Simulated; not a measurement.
**Sn: a faulty run and its cure**

The input below was meant for crystalline Sn, with r2SCAN, plane waves and PAW.

```yaml
crystal:
  lattice:
    - [-1.59075, 1.59075, 2.91565]
    - [1.59075, -1.59075, 2.91565]
    - [1.59075, 1.59075, -2.91565]
  atoms:
    - { symbol: Sn, position: [0.0, 0.0, 0.0], spin: 2.0 }
basis:
  ecutwfc: 500
kpoints:
  mp_grid: { grid: [18, 18, 18] }
hamiltonian:
  xc: r2scan
scf:
  occupations: { method: gaussian, width: 0.1 }
output:
  forces: true
  stress: true
  eigenvalues: true
  populations: true
magnetization:
  spin_polarized: false
```

Command:

```bash
dft run input.yaml --threads 1 --pin off --max-ram 2560MiB --backend cpu --events-out ev --progress --plain --runs-dir out
```

The program printed:

```text
Error: inconsistent input (magnetization.spin_polarized): false but per-atom `spin:`, `per_species`, `initial_magnetization`, `magnetic_field`, or `spin_locking` is set
```

Question: Name the fault and the cure.

Answer: The fault is starting moments without spin polarisation. Moments need two spin channels. The cure is the moments removed, as this run is meant to be without spin (a magnetic crystal would need spin polarisation switched on instead).

Fix:

```diff
 crystal:
   atoms:
-    - { symbol: Sn, position: [0.0, 0.0, 0.0], spin: 2.0 }
+    - { symbol: Sn, position: [0.0, 0.0, 0.0] }
-magnetization:
-  spin_polarized: false
```

The mended run converges, with a pressure of -2.79 GPa, no gap.

Time of the mended run: 46 s on 1 thread of Intel(R) Xeon(R) Processor @ 2.50GHz (Skylake/Cascade Lake), with other jobs on the host, peak memory 0.55 GiB.

This form isn't the element's structure at ambient conditions.